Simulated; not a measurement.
**Be₃N₂ — ¹⁴N nuclear quadrupole resonance**

Cell: a Materials Project structure (computed, not necessarily an observed phase), atoms as given.

Space group Ia-3 (No. 206); a = 8.1275 Å.

```
site  Wyckoff  site symmetry       x       y       z
  Be      48e              1  0.3956  0.1353  0.3691
 N25      24d            2..  0.7500  0.2288  0.0000
 N37       8a           .-3.  0.0000  0.5000  0.0000
```

One atom of each set is listed; the run and its k-mesh use a cell of 40 atoms with edges of 7.04, 7.04, 7.04 Å.

The numbers come from a DFT calculation (r2SCAN, plane waves and PAW, scalar-relativistic, 500 eV cutoff, Γ-centred 5×5×5 k-points, Fermi–Dirac smearing 0.02 eV).

¹⁴N: I = 1, Q = 20.44 mb (year-2017 value). Static lattice, zero field.

Sites with a gradient: N25 (12 atoms; 6 Be at 1.70–1.78 Å); N37 (4 atoms; 6 Be at 1.75 Å).

(1) The simulated spectrum has lines at 0.0354, 0.195, 0.230, 0.447 MHz. Sort them into the sets that belong together, and say which site each set most likely comes from.

Answers

(1) For I = 1 the lines are ν± = (3/4)|C_Q|(1 ± η/3) and ν₀ = |C_Q|η/2. N25: 0.0354, 0.195, 0.230 MHz (|C_Q| = 0.284 MHz, η = 0.25). N37: 0.447 MHz (|C_Q| = 0.596 MHz, η = 0.00).

The sites follow from the calculation. An axis of threefold or higher order runs through N37, so V_zz lies along it and η is zero. Like point charges on the first shell alone (each adding as 1/d³) would give the same order.

The run behind this (40 atoms in its input) took 83 s of wall time on one thread of Arm Neoverse V1. The command was `dft run input.yaml --threads 1 --pin off --max-ram 2560MiB --backend cpu --events-out ev --progress --plain --runs-dir out`. The host was shared, and the program was a development build.
